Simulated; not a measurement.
SrGaSiH, DFT, PBEsol, all-electron PAW with datasets made for the crystal, scalar-relativistic, run on 1 thread of AMD EPYC 7R43 64-Core Processor (Zen 3) on a shared host.

The cell is COD entry 4124020, as deposited and not checked against the literature; nothing was relaxed. The listed cell was then made from it by scaling, straining or moving an atom.

Command: `dft run input.yaml --threads 1 --pin off --max-ram 4096MiB --backend cpu --events-out ev --progress --plain --runs-dir out`

```yaml
crystal:
  lattice:
    - [4.1880995698, 0.0418809957, 0.0418809957]
    - [-2.0577797787, 3.6060601232, 0.0153295084]
    - [0.050025, 0.050025, 5.0025]
  atoms:
    - { symbol: Sr, position: [0.0, 0.0, 0.0] }
    - { symbol: Ga, position: [0.6666666667, 0.3333333333, 0.5494] }
    - { symbol: Si, position: [0.3333333333, 0.6666666667, 0.4444] }
    - { symbol: H, position: [0.6666666667, 0.3333333333, 0.9031] }
kpoints:
  mp_grid: { grid: [7, 7, 5] }
scf:
  occupations: { method: fermi_dirac, width: 0.02 }
hamiltonian:
  xc: pbesol
  pseudopotentials: { kind: all_electron, datasets: crystal }
output:
  forces: true
  stress: true
  eigenvalues: true
  efg: { contact_densities: true }
```

**Question.** How large is the problem that the program sets up?

**Answer.** 123 irreducible k-points, 1085 plane waves at Γ, 18 bands.

**Question.** Estimate the wall time and the peak memory.

**Answer.** 75 s of wall time for 8 SCF iterations, with a peak of 1.2 GiB. Times on shared machines scatter by tens of per cent.

**Question.** And the same cell and mesh by frozen-core PAW, asked for forces, stress, eigenvalues, efg, write_density, write_potential, elf, on the same hardware?

**Answer.** 28 s, peak memory 0.56 GiB.
